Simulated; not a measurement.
Runs of the program on CaCl2 (Hydrophilite). It takes space group Pnnm (No. 58, orthorhombic). Conventional cell: a = 6.240 Å, b = 6.430 Å, c = 4.200 Å, α = 90.00°, β = 90.00°, γ = 90.00°. Around Ca (site symmetry 2/m) lie 6 Cl at 2.70 to 2.77 Å. Around Cl (site symmetry m) lie 3 Ca at 2.70 to 2.77 Å.

```tsv
task	level	cutoff (eV)	basis error allowed	gap on the mesh (eV)	pressure (GPa)	largest force (eV/Å)
band structure	LDA	177	0.002 eV/atom	5.11	-2.7	(b)
band structure	r2SCAN	178	0.002 eV/atom	5.97	(a)	0.17
band structure	PBEsol	177	0.002 eV/atom	5.29	-0.9	0.20
single point	PBEsol	193	0.001 eV/atom	5.29	-0.9	0.20
```

Alike in all rows: potentials or basis all-electron LAPW, scalar-relativistic; no spin polarisation; cell as given; k mesh 5 × 4 × 6; smearing fermi-dirac 0.05 eV.

Q: Fill in the values left out.

A: (a) 0.0; (b) 0.22.

Caveats: an odd mesh through Γ misses points on the zone boundary, where band edges often lie (some runs).

Not every run made on this cell is shown here.

Timing: 4 timed runs behind this (inputs of 6 atoms) needed 7.8 to 10 s of wall time each, on 4 threads of Intel Xeon 6975P-C (Granite Rapids) or Intel Xeon Platinum 8559C (Emerald Rapids). The hosts were shared, so the times are rough. The program was a development build.
